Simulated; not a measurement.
# GdIn3 (Pm-3m): total moment held at 4.7 μB

Level of theory: DFT, PBE, all-electron LAPW, scalar-relativistic.

Command: `dft run input.yaml --threads 2 --pin off --max-ram 6144MiB --backend cpu --events-out ev --progress --plain --runs-dir out`

```yaml
crystal:
  lattice:
    - [4.63934027, 0.0, 0.0]
    - [0.0, 4.63934027, 0.0]
    - [0.0, 0.0, 4.63934027]
  atoms:
    - { symbol: Gd, position: [0.0, 0.0, 0.0], spin: 4.7 }
    - { symbol: In, position: [0.5, 0.0, 0.5] }
    - { symbol: In, position: [0.0, 0.5, 0.5] }
    - { symbol: In, position: [0.5, 0.5, 0.0] }
magnetization:
  spin_polarized: true
  initial_magnetization: 4.7
  spin_locking: { lock_magnetization: hard }
kpoints:
  mp_grid: { grid: [6, 6, 6] }
scf:
  occupations: { method: fermi_dirac, width: 0.05 }
hamiltonian:
  xc: pbe
  pseudopotentials: { kind: all_electron, lapw: { basis_error: 0.001 } }
output:
  forces: true
  stress: true
  eigenvalues: false
```

Log:

```
Warning: where an SCF of this run starts from atoms to list the orders of its open shells, Gd (site 0, from 0) starts with 7.00 μB on its 4f shell, in the place of the 4.70 μB that the deck gives it: an open f shell starts with all that it can hold by Hund's first rule. To start from spheres of the given moment, type scf.initial_density.shell_occupations: []
settings of this run that can trade accuracy for cost: output.eigenvalues: false. Do not mix this run's numbers with those of runs without the same settings; the input reference describes each key
LAPW: plane waves up to 6.955 Å⁻¹, error target 1.0e-3 eV per atom; small_component_spin mean_spin; In in spheres of 1.607 Å, 21 of its electrons in bands, Dirac shells []; Gd in spheres of 1.674 Å, 34 of its electrons in bands, Dirac shells [] (how accurate: hamiltonian.pseudopotentials.lapw.basis_error, Limitations)
Engine: dft
Pseudopotentials: kind: all_electron
Pseudopotential: Gd, LAPW, valence charge 34, lapw/all_electron/scalar/gaussian/Gd, Koelling and Harmon's equation, gaussian nucleus
Pseudopotential: In, LAPW, valence charge 21, lapw/all_electron/scalar/gaussian/In, Koelling and Harmon's equation, gaussian nucleus
Functional definition: PBE
  parameter kappa = 0.804
  parameter beta = 0.06672455060314922
  exchange = pbe_x(kappa = kappa, mu = beta*pi^2/3)
  correlation = pbe_c(beta = beta)
Crystal: 4 atoms, lattice volume = 99.855 Å³
Basis set: ecut = 184.28234732608107 eV, 587 PW (Γ), exchange–correlation at level 2
Bands: 62, of which v1, the nominal top of the filled ones, is band 49 counted from 1 (48 counted from 0)
Symmetry: 48 space group operations
Space group: Pm-3m (ITA 221), of the structure as read, at distance tolerance 4.6e-5 Å
Magnetic group: BNS 221.92 (UNI 1594), of the structure as read, at distance tolerance 4.6e-5 Å
k-points: 20 of 216
Non-local potential: Gd, projectors of the file, none
Non-local potential: In, projectors of the file, none
Initial density: superposition of atomic densities (chi_scale 0.1, normalization cell, long waves kept (reshape's long-wave potential 0.00 eV rms))
Starting moments: Σ|m| = 4.7 μB on 1 of 4 sites
Initial wavefunctions: plane waves of lowest kinetic energy (no species holds an atomic orbital)
Functional: x = pbe(κ = 0.804, μ = 0.2195149727645171), c = pbe(β = 0.06672455060314922)
iter 1 solved again at ethr=3.86e-4 eV; its pass at ethr=1.00e-1 eV (dr2=3.74e-1 eV) is discarded
SCF iter   1: F=—  HF=-786831.511816 eV  |F-HF|=—  |Δ(HF+E_count)|=         —  Δρ=1.35e-2 (↑1.27e-2 ↓1.35e-2)  dr2=3.74e-1  dr2_m=1.29e-1  M=4.700 μB ∫|m|=8.398 μB  β_m=0.30  ethr=3.86e-4  ⟨swp⟩=2.5  Hψ=15464  notcnv=0
preconditioner: auto → Kerker (q_TF=auto, 2.715 Å⁻¹)  [metal: Δε(μ)=0.087 eV  Ē_g=13.885 eV  σ=0.050 eV  W_gap=0.37  n_scr=32 (ndim 8)  ℏωp=27.6 eV  f_vac=0.000  D(μ)=4.05/eV (n_scr^D=32)]
[...]
Per-site moments (μB) at R_I (Å): [(6.272702810996474, 1.67395117058097), (-0.3602157750138417, 1.6065577456844655), (-0.3602157750138417, 1.6065577456844655), (-0.3602157750138417, 1.6065577456844655)]
Free energy (F): -786831.892227 eV
Harris-Foulkes:  -786831.892227 eV  (|F-HF|=1.75e-8)
Internal energy: -786831.861935 eV  (E = F + TS)
E sigma→0 (E₀):  -786831.877081 eV
Entropy (-TS):   -0.030293 eV (-7.573 meV/atom)
Fermi energy:    15.590612 (↑ 14.753974, ↓ 16.427250) eV
--- Per-component energies (eV) ---
  E_band       = -4218.034737
  E_kinetic    = 837338.377351
  E_xc         = -19867.703893
  E_electrostatic = -1604302.535392  (all electrons and nuclei)
  E_smearing   = -0.030293  (= −TS)
  E_closure    = 0.000000  (closes the sum)
  E_atoms      = -786809.457298  (free atoms, spherical and without spin; not in F)
  Σ components = -786831.892227   (vs F -786831.892227, Δ=0.00e0)
  Basis errors (estimates in eV, not in F): energy 2.8e-4 per atom: plane waves 2.0e-4 (1.0e-4 summed), levels above the bands 4.2e-46, relativity 9.6e-8, radial functions 8.5e-5, core shells 2.9e-8; eigenvalues (radial functions only) 1.3e-6; not estimated: angular momenta, meshes, grids; target (lapw.basis_error) 1.0e-3; muffin-tin radii In 1.607 Å, Gd 1.674 Å
--- Forces (eV/Å), atoms counted from 1 ---
  atom   1  Gd     0.00000000     0.00000000     0.00000000
  atom   2  In    -0.00000000     0.00000000     0.00000000
  atom   3  In     0.00000000    -0.00000000     0.00000000
  atom   4  In     0.00000000     0.00000000     0.00000000
  max |Σ_I F_I| component: 1.67e-30 eV/Å
--- Stress (GPa, compression-positive) ---
        3.461683      -0.000000       0.000000
       -0.000000       3.461683      -0.000000
        0.000000      -0.000000       3.461683
  P = ⅓ Tr σ = 3.4617 GPa (34.617 kbar)
settings of this run that can trade accuracy for cost: output.eigenvalues: false. Do not mix this run's numbers with those of runs without the same settings; the input reference describes each key
```

Site moments (μB): Gd1 6.27, In2 -0.36, In3 -0.36, In4 -0.36. Cell moment 4.70 μB.

The magnetic group in the log treats spin as a scalar label, without spin–orbit coupling.

Without U a semilocal functional puts the f levels too near the Fermi level, which can change moments and the order of magnetic states; site and cell moments are spin moments. Spin–orbit coupling is left out although heavy atoms are present. With open f shells a run can end in a state that isn't the lowest. None of this fixes the real material's magnetic order: only patterns that fit the cell were computed, without spin fluctuations and on one mesh and smearing, with a functional that can overstate moments.

It took 10 s on 2 threads of AMD EPYC 9R45 96-Core Processor (Zen 5), with other jobs on the host, peak memory 0.72 GiB.
